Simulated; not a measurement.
## Stability checks on a candidate for CrB

It was relaxed at this level from a cell as deposited in COD.

Method: DFT PBE, scalar-relativistic, plane waves, PAW. The final run on the 4-atom cell used 420 eV, a Γ-centred 16×16×16 mesh, 0.10 eV smearing and no spin polarisation.

```cif
data_structure
_symmetry_space_group_name_H-M 'Cmcm'
_symmetry_Int_Tables_number 63
_cell_length_a 2.9249
_cell_length_b 7.8362
_cell_length_c 2.9143
_cell_angle_alpha 90.000
_cell_angle_beta 90.000
_cell_angle_gamma 90.000
_cell_volume 66.80
loop_
_atom_site_label
_atom_site_type_symbol
_atom_site_symmetry_multiplicity
_atom_site_Wyckoff_symbol
_atom_site_fract_x
_atom_site_fract_y
_atom_site_fract_z
_atom_site_occupancy
Cr1 Cr 4 c 0.00000 0.14527 0.75000 1
B1 B 4 c 0.00000 0.43543 0.75000 1
```

Energies over the elements count from the elements' standard structures at the same level, with no fitted energy shifts.

Task: These tests were run: energy against the elements; random kick, then relaxation without symmetry; phonons at Γ. What do they show?

Result:

```tsv
test	result
energy against the elements	−0.53 eV/atom
random kick, then relaxation without symmetry	returns
phonons at Γ	lowest optical mode 281 cm⁻¹
```

It fails none of these tests. Competing phases weren't compared here. Phonons away from Γ weren't computed.

Trial moments died out on the coarse mesh, so the last step has no spin; another magnetic start might hold. The kick test ran on a coarse mesh. The run for the phonons used a 16×16×16 k mesh and Fermi–Dirac smearing of 0.15 eV.

Wall-clock times, where recorded: PBE single point (4 atoms), 30 s; PBE cell relaxation (2 runs, 4 atoms), 2.5 to 5.6 min each; PBE phonon run, 22 min. They ran on one thread of Intel Xeon at 2.5 GHz (Skylake/Cascade Lake). Launch command: `dft run input.yaml --threads 1 --pin off --max-ram 2560MiB --backend cpu --events-out ev --progress --plain --runs-dir out`. This isn't a like-for-like benchmark. The hosts were shared, and the program was a development build.
